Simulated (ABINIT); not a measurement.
InP:

```xyz
4
Lattice="4.1681 0.0000 0.0000 -2.0841 3.6097 0.0000 0.0000 0.0000 6.8400" Properties=species:S:1:pos:R:3 pbc="T T T"
In    0.0000    2.4065    0.0013
In    2.0841    1.2032    3.4213
P     0.0000    2.4065    2.5637
P     2.0841    1.2032    5.9837
```

Measurements of this composition are mostly on another form, of space group No. 216.

Base run:

* Program: ABINIT 10.8.3 (patched build)
* Functional: PW91
* Potentials or basis: JTH PAW PBE v2.0
* Cutoff: 707 eV
* k mesh: 7 × 7 × 4
* Occupations: fermi-dirac, width 0.05 eV
* Spin: no spin polarisation

Its results: band gap on the k mesh 0.59 eV, direct; pressure 1.3 GPa.

Task: After a change of settings the same cell gave: band gap on the k mesh 0.51 eV, direct; pressure -1.1 GPa. Which change was it?
A. functional from PW91 to BLYP
B. functional from PW91 to r2SCAN
C. functional from PW91 to PBE
D. functional from PW91 to WC

Result: D.

WC binds more tightly than PW91, so the same cell stands under less pressure.

Caveats: the PAW data sets were made with another functional, which shifts forces and pressure a little; spin-orbit coupling is left out, which moves the levels of the heavy elements.

Time and hardware: 11 timed runs behind this (inputs of 4 atoms) took 91 s to 4.3 min of wall time each (median 95 s), on one thread of Arm Neoverse V1. For example: BLYP single point, 93 s; PBE single point, 95 s; PW91 single point, 1.7 min; r2SCAN single point, 4.3 min. This isn't a like-for-like benchmark. The hosts were shared with other jobs.
